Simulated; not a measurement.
The system is PI2.

```xyz
6
Lattice="4.4610 0.0000 0.0000 1.0071 6.9716 0.0000 2.0433 0.8979 6.9987" Properties=species:S:1:pos:R:3 pbc="T T T"
I     5.9902    5.5444    5.6393
I     1.5212    2.3252    1.3594
I     3.9544    5.6828    2.3624
I     3.5571    2.1867    4.6363
P     2.6958    6.0325    0.2604
P     4.8156    1.8370    6.7384
```

* Program: an electronic-structure code
* Task: single point
* Functional: PBE
* Potentials or basis: built-in PAW
* Cutoff: 420 eV (not typed: the program's choice for these potentials)
* k mesh: 6 × 4 × 4
* Occupations: fermi-dirac, width 0.05 eV
* Spin: no spin polarisation

On this cell: pressure 1.8 GPa; largest force 0.261 eV/Å; band gap on the k mesh 1.60 eV, direct.

The same run follows on a disturbed copy (atoms moved at random, drawn with an rms of 0.05 Å):

```
I P
1.0
     4.46100    0.00000    0.00000
     1.00711    6.97163    0.00000
     2.04331    0.89790    6.99874
I P
4 2
Direct
  0.81592 0.68603 0.80625
  0.17664 0.30044 0.19815
  0.56459 0.76228 0.33052
  0.43920 0.22601 0.66402
  0.39405 0.85379 0.03142
  0.60028 0.13295 0.96323
```

Q: What does the disturbed cell give?

A: The energy moves by +4.0 meV/atom; pressure 2.1 GPa; largest force 0.565 eV/Å; band gap on the k mesh 1.62 eV, direct.

Forces on the atoms (eV/Å):
```
I    0.237 -0.250 -0.448
I   -0.075  0.030  0.105
I    0.059  0.036  0.270
I   -0.184  0.016 -0.313
P   -0.474 -0.004  0.306
P    0.437  0.172  0.079
```

Stress tensor (GPa, compression positive):
```
 1.87 -0.06 -0.14
-0.06  1.92  0.24
-0.14  0.24  2.47
```

Caveats: spin-orbit coupling is left out, which moves the levels of the heavy elements.

A k mesh can miss the band edges.

Cost: of two timed runs behind this (PBE single point; inputs of 6 atoms), the shorter took 8.8 s of wall time and the longer 11 s, on 2 threads of Intel Xeon Platinum 8581C (Emerald Rapids). Launch command: `dft run input.yaml --threads 2 --pin off --max-ram 5120MiB --backend cpu --events-out ev --progress --plain --runs-dir out`. The hosts were shared with other jobs. The program was a development build.
